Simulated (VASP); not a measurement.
# InGaAs2 (P-4m2) in VASP: settings compared

The runs below take InGaAs2 through equation of state, with PBE, PBEsol.

Everything below comes from runs of VASP 6.6.1. Logs are shortened: lines on timing, memory, paths and dates and some standing lists are left out, and cuts for length are marked.

### 1 Starting point

The structure is tetragonal, space group P-4m2 (No. 115). The conventional cell has a = 4.225 Å, b = 4.225 Å, c = 5.962 Å, α = 90.00°, β = 90.00°, γ = 90.00°. In (site symmetry -4m2) is surrounded by 4 As at 2.65 Å. As (site symmetry 2mm) has 2 Ga at 2.52 Å and 2 In at 2.65 Å as nearest neighbours. Ga (site symmetry -4m2) has 4 As at 2.52 Å as nearest neighbours.

The cell comes from a database or a generator and needn't be the stable form of this composition.

### 2 Equation of state, PBE, 25.01 Å³/atom (volume scaled by 0.94)

File INCAR:

```
  PREC = Accurate
  ENCUT = 520
  EDIFF = 1E-7
  ISMEAR = -1
  SIGMA = 0.05
  LREAL = F
  LASPH = T
  NELM = 100
  ALGO = Normal
  ISIF = 2
  LWAVE = F
  LCHARG = F
  GGA = PE
  NBANDS = 26
```

File KPOINTS:

```
regular mesh
0
Gamma
  6 6 5
```

File POSCAR:

```
InGaAs2
1.0
    4.1387524862      0.0000000000      0.0000000000
    0.0000000000      4.1387524862      0.0000000000
    0.0000000000      0.0000000000      5.8404373589
In As Ga
1 2 1
Direct
    0.0000000000      0.0000000000      0.5000000000
    0.0000000000      0.5000000000      0.2315250000
    0.5000000000      0.0000000000      0.7684750000
    0.5000000000      0.5000000000      0.0000000000
```

Potentials or basis: VASP PAW PBE potentials, release 64 (In_d, As, Ga_d).

On the command line:

```console
$ cat potpaw_PBE.64/In_d/POTCAR potpaw_PBE.64/As/POTCAR potpaw_PBE.64/Ga_d/POTCAR > POTCAR
$ mpirun -np 1 vasp_std > vasp.out
```

OUTCAR:

```text
PREC = Accurate
   ENCUT = 520
   EDIFF = 1E-7
   ISMEAR = -1
   LREAL = F
   LASPH = T
   NELM = 100
   ISIF = 2
   GGA = PE

 Found     30 irreducible k-points:

 Following reciprocal coordinates:
            Coordinates               Weight
  0.000000  0.000000  0.000000      1.000000
  0.166667  0.000000  0.000000      4.000000
  0.333333  0.000000  0.000000      4.000000
  0.500000  0.000000  0.000000      2.000000
  0.166667  0.166667  0.000000      4.000000
  0.333333  0.166667  0.000000      8.000000
   k-points           NKPTS =     30   k-points in BZ     NKDIM =     30   number of bands    NBANDS=     26
   number of dos      NEDOS =    301   number of ions     NIONS =      4
   total plane-waves  NPLWV =  49152
   dimension x,y,z NGX =    32 NGY =   32 NGZ =   48
   dimension x,y,z NGXF=    64 NGYF=   64 NGZF=   96
   ions per type =               1   2   1
   NGX,Y,Z   is equivalent  to a cutoff of  12.85, 12.85, 13.66 a.u.
   NGXF,Y,Z  is equivalent  to a cutoff of  25.71, 25.71, 27.33 a.u.
 SYSTEM =  unknown system
   PREC   = accura    normal or accurate (medium, high low for compatibility)
   ISTART =      0    job   : 0-new  1-cont  2-samecut
   ICHARG =      2    charge: 1-file 2-atom 10-const
   ISPIN  =      1    spin polarized calculation?
   LNONCOLLINEAR =      F non collinear calculations
   LSORBIT =      F    spin-orbit coupling
   LASPH  =      T    aspherical Exc in radial PAW
   ENCUT  =  520.0 eV  38.22 Ry    6.18 a.u.   7.70  7.70 10.86*2*pi/ulx,y,z
   NELM   =    100;   NELMIN=  2; NELMDL= -5     # of ELM steps
   EDIFF  = 0.1E-06   stopping-criterion for ELM
   LREAL  =      F    real-space projection
   EDIFFG = 0.1E-05   stopping-criterion for IOM
   NSW    =      0    number of steps for IOM
   IBRION =     -1    ionic relax: 0-MD 1-quasi-New 2-CG
   NFREE  =      0    steps in history (QN), initial steepest desc. (CG)
   ISIF   =      2    stress and relaxation
   ISYM   =      2    0-nonsym 1-usesym 2-fastsym
   POTIM  = 0.5000    time-step for ionic-motion
   TEBEG  =    0.0;   TEEND  =   0.0 temperature during run
   PSTRESS=    0.0 pullay stress
   NELECT =      36.0000    total number of electrons
   NUPDOWN=      -1.0000    fix difference up-down
   EMIN   =  10.00;   EMAX   =-10.00  energy-range for DOS
   EFERMI =   0.00;   METHOD = LEGACY
   ISMEAR =    -1;   SIGMA  =   0.05  broadening in eV -4-tet -1-fermi 0-gaus
   EFERMI_NEDOS =   21; number of points for ismear=-14 and -15
   IALGO  =     38    algorithm
   IMIX   =      4    mixing-type and parameters
     AMIX     =   0.40;   BMIX     =  1.00
     AMIX_MAG =   1.60;   BMIX_MAG =  1.00
  volume/ion in A,a.u.               =      25.01       168.78
  Fermi-wavevector in a.u.,A,eV,Ry     =   1.164432  2.200458 18.448174  1.355903
  Thomas-Fermi vector in A             =   2.300970
   LORBIT       =      0    0 simple, 1 ext, 2 COOP (PROOUT), +10 PAW based schemes
   GGA     = PE    functional components
   LHFCALC =     F    Hartree Fock is set to
   AEXX    =    0.0000 exact exchange contribution
   IVDW    =     0    specifies the selected vdW correction
   LEPSILON=     F    determine dielectric tensor
   LRPA    =     F    only Hartree local field effects (RPA)
 non-spin polarized calculation
  energy-cutoff  :      520.00
  volume of cell :      100.04
 maximum number of plane-waves:      2725
 NGX is ok and might be reduce to    32
   NGX = 15   NGY = 15   NGZ = 21

 number of electron      35.9999990 magnetization

 Free energy of the ion-electron system (eV)
  ---------------------------------------------------
  ext. energy  EPLUGINS =         0.00000000
  ---------------------------------------------------
  free energy    TOTEN  =       -15.82497245 eV

  energy without entropy =      -15.82354053  energy(sigma->0) =      -15.82425649

 E-fermi :   4.3755     XC(G=0):  -9.3433

 val. band max:        4.3257498164   @ k =   0.0000   0.0000   0.0000
 cond. band min:       5.2057907402   @ k =   0.5000   0.0000   0.4000
 fundamental gap:      0.8800409238
 Fermi energy:         4.3754638508

 k-point     1 :       0.0000    0.0000    0.0000
  band No.  band energies     occupation
      1     -10.5994      2.00000
      2     -10.5274      2.00000
      3     -10.5274      2.00000
      4     -10.4932      2.00000
      5     -10.4569      2.00000
      6     -10.1983      2.00000
[... 18 lines left out ...]
     25      11.7807      0.00000
     26      13.8255      0.00000

 k-point     2 :       0.1667    0.0000    0.0000
  band No.  band energies     occupation
      1     -10.5945      2.00000
      2     -10.5361      2.00000
      3     -10.5267      2.00000
      4     -10.4904      2.00000
      5     -10.4587      2.00000
      6     -10.1877      2.00000
[... 18 lines left out ...]
     25      12.5369      0.00000
     26      12.5586      0.00000

 k-point     3 :       0.3333    0.0000    0.0000
  band No.  band energies     occupation
      1     -10.5854      2.00000
      2     -10.5523      2.00000
      3     -10.5250      2.00000
      4     -10.4849      2.00000
      5     -10.4623      2.00000
      6     -10.1744      2.00000
[... 18 lines left out ...]
     25      11.1950      0.00000
     26      11.5253      0.00000

 k-point     4 :       0.5000    0.0000    0.0000
  band No.  band energies     occupation
      1     -10.5811      2.00000
      2     -10.5603      2.00000
      3     -10.5242      2.00000
      4     -10.4822      2.00000
      5     -10.4641      2.00000
      6     -10.1765      2.00000
[... 18 lines left out ...]
     25      10.1201      0.00000
     26      10.3535      0.00000

 k-point     5 :       0.1667    0.1667    0.0000
  band No.  band energies     occupation
      1     -10.5909      2.00000
      2     -10.5445      2.00000
      3     -10.5247      2.00000
      4     -10.4885      2.00000
      5     -10.4607      2.00000
      6     -10.1774      2.00000
[... 18 lines left out ...]
     25      11.0759      0.00000
     26      11.3853      0.00000

 k-point     6 :       0.3333    0.1667    0.0000
  band No.  band energies     occupation
      1     -10.5853      2.00000
      2     -10.5601      2.00000
      3     -10.5209      2.00000
      4     -10.4841      2.00000
      5     -10.4647      2.00000
      6     -10.1658      2.00000
[... 18 lines left out ...]
     25      10.6047      0.00000
     26      11.1059      0.00000

 [... further k-points ...]

------------------------ aborting loop because EDIFF is reached ----------------------------------------

  FORCE on cell =-STRESS in cart. coord.  units (eV):
  Direction    XX          YY          ZZ          XY          YZ          ZX
  --------------------------------------------------------------------------------------
  -------------------------------------------------------------------------------------
  Total        2.3895759      2.3895759      2.6022569      0.0000000      0.0000000     -0.0000000
  in kB       38.2690023     38.2690023     41.6750825      0.0000000      0.0000000     -0.0000000
  external PRESSURE =      39.4043624 kB  Pullay stress =       0.0000000 kB

 VOLUME and BASIS-vectors are now :
 -----------------------------------------------------------------------------
  energy-cutoff  :      520.00
  volume of cell :      100.04
      direct lattice vectors                 reciprocal lattice vectors
     4.138752486  0.000000000  0.000000000     0.241618701  0.000000000  0.000000000
     0.000000000  4.138752486  0.000000000     0.000000000  0.241618701  0.000000000
     0.000000000  0.000000000  5.840437359     0.000000000  0.000000000  0.171220054

 POSITION                                       TOTAL-FORCE (eV/Angst)
 -----------------------------------------------------------------------------------
      0.00000      0.00000      2.92022         0.000000      0.000000      0.000000
      0.00000      2.06938      1.35221         0.000000      0.000000     -0.121047
      2.06938      0.00000      4.48823        -0.000000      0.000000      0.121047
      2.06938      2.06938      0.00000         0.000000     -0.000000      0.000000
 -----------------------------------------------------------------------------------
    total drift:                                0.000000     -0.000000     -0.000000

  FREE ENERGIE OF THE ION-ELECTRON SYSTEM (eV)
  ---------------------------------------------------
  free  energy   TOTEN  =       -15.8249724471 eV

  energy  without entropy=      -15.8235405281  energy(sigma->0) =      -15.82425649
```

stdout:

```text
POSCAR found type information on POSCAR InAsGa
 POSCAR found :  3 types and       4 ions
 scaLAPACK will be used
 LDA part: xc-table for (Slater+PW92), standard interpolation
 POSCAR, INCAR and KPOINTS ok, starting setup
 FFT: planning ... GRIDC
 FFT: planning ... GRID_SOFT
 FFT: planning ... GRID
 WAVECAR not read
 entering main loop
```

Wall time 36 s (1 thread of Intel Xeon 6975P-C (Granite Rapids), shared host); peak memory 0.26 GiB.

What came out:

| Property | Result |
| --- | --- |
| Free energy | -15.8250 eV |
| Pressure | 3.9 GPa |
| Largest force | 0.121 eV/Å |
| Band gap on the k mesh | none (metal or under the smearing width) |

### 3 Equation of state, PBE, 25.54 Å³/atom (volume scaled by 0.96)

INCAR is that of step 2.

File KPOINTS:

```
Automatic mesh
0
Gamma
  6 6 5
```

File POSCAR:

```
InGaAs2
1.0
    4.1678995908      0.0000000000      0.0000000000
    0.0000000000      4.1678995908      0.0000000000
    0.0000000000      0.0000000000      5.8815685546
In As Ga
1 2 1
Direct
    0.0000000000      0.0000000000      0.5000000000
    0.0000000000      0.5000000000      0.2315250000
    0.5000000000      0.0000000000      0.7684750000
    0.5000000000      0.5000000000      0.0000000000
```

Potentials or basis: VASP PAW PBE potentials, release 64 (In_d, As, Ga_d).

On the command line:

```console
$ cat potpaw_PBE.64/In_d/POTCAR potpaw_PBE.64/As/POTCAR potpaw_PBE.64/Ga_d/POTCAR > POTCAR
$ mpirun -np 1 vasp_std > vasp.out
```

It took 32 s on 1 thread of Intel Xeon 6975P-C (Granite Rapids), shared host; peak memory 0.26 GiB.

Results (log left out):

```yaml
Free_energy: -15.8680 eV
Pressure: 2.5 GPa
Largest_force: 0.096 eV/Å
Band_gap_on_the_k_mesh: none (metal or under the smearing width)
```

### 4 Equation of state, PBE, 26.07 Å³/atom (volume scaled by 0.98)

File INCAR:

```
SYSTEM = InGaAs2
ALGO = Normal ; EDIFF = 1E-7
ENCUT = 520 ; GGA = PE
ISIF = 2 ; ISMEAR = -1
LASPH = .TRUE. ; LCHARG = .FALSE.
LREAL = .FALSE. ; LWAVE = .FALSE.
NBANDS = 26 ; NELM = 100
PREC = Accurate ; SIGMA = 0.05
```

File KPOINTS:

```
k-points
0
G
  6 6 5
  0 0 0
```

File POSCAR:

```
InGaAs2
1.0
    4.1966446342      0.0000000000      0.0000000000
    0.0000000000      4.1966446342      0.0000000000
    0.0000000000      0.0000000000      5.9221323782
In As Ga
1 2 1
Direct
    0.0000000000      0.0000000000      0.5000000000
    0.0000000000      0.5000000000      0.2315250000
    0.5000000000      0.0000000000      0.7684750000
    0.5000000000      0.5000000000      0.0000000000
```

On the command line:

```console
$ cat potpaw_PBE.64/In_d/POTCAR potpaw_PBE.64/As/POTCAR potpaw_PBE.64/Ga_d/POTCAR > POTCAR
$ mpirun -np 1 vasp_std > vasp.out
```

It took 30 s on 1 thread of Intel Xeon 6975P-C (Granite Rapids), shared host; peak memory 0.26 GiB.

It converged, with:

| Quantity | Value |
| --- | --- |
| Free energy | -15.8930 eV |
| Pressure | 1.2 GPa |
| Largest force | 0.073 eV/Å |
| Band gap on the k mesh | none (metal or under the smearing width) |

(Part 1 of 2 ends here.)
